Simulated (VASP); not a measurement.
## Ta2C: equation of state with PBE

The system is Ta2C.

```
CELL_PARAMETERS angstrom
3.10590 0.00000 0.00000
-1.55295 2.68979 0.00000
0.00000 0.00000 4.94640
ATOMIC_POSITIONS crystal
Ta 0.66667 0.33333 0.74799
Ta 0.33333 0.66667 0.25201
C 0.00000 0.00000 0.00000
```

```json
{
 "Program": "VASP 6.6.1",
 "Task": "equation of state",
 "Functional": "PBE",
 "Potentials or basis": "VASP PAW PBE potentials, release 64 (Ta_pv, C)",
 "Cutoff": "520 eV",
 "k mesh": "10 × 10 × 6",
 "Occupations": "fermi-dirac, width 0.05 eV",
 "Spin": "no spin polarisation"
}
```

```yaml
Equilibrium_volume: 13.99 Å³/atom
Bulk_modulus_at_fixed_shape_and_positions: 274 GPa
Pressure_derivative_of_the_bulk_modulus: 4.2
```

Energy against volume, from the lowest point:
| volume (Å³/atom) | energy (meV/atom) |
| --- | --- |
| 12.948 | 76.41 |
| 13.223 | 39.91 |
| 13.499 | 15.80 |
| 13.774 | 2.85 |
| 14.050 | 0.00 |
| 14.325 | 6.25 |
| 14.601 | 20.72 |

All runs of the series together: 4.3 min on 1 thread of Intel(R) Xeon(R) Platinum 8488C (Sapphire Rapids) (shared host).

Caveat: the cell was scaled at fixed shape and fractional positions, which overstates the stiffness of a crystal with free parameters, most of all of layers and chains. The run has no spin-orbit coupling, so splittings on Ta are missing.
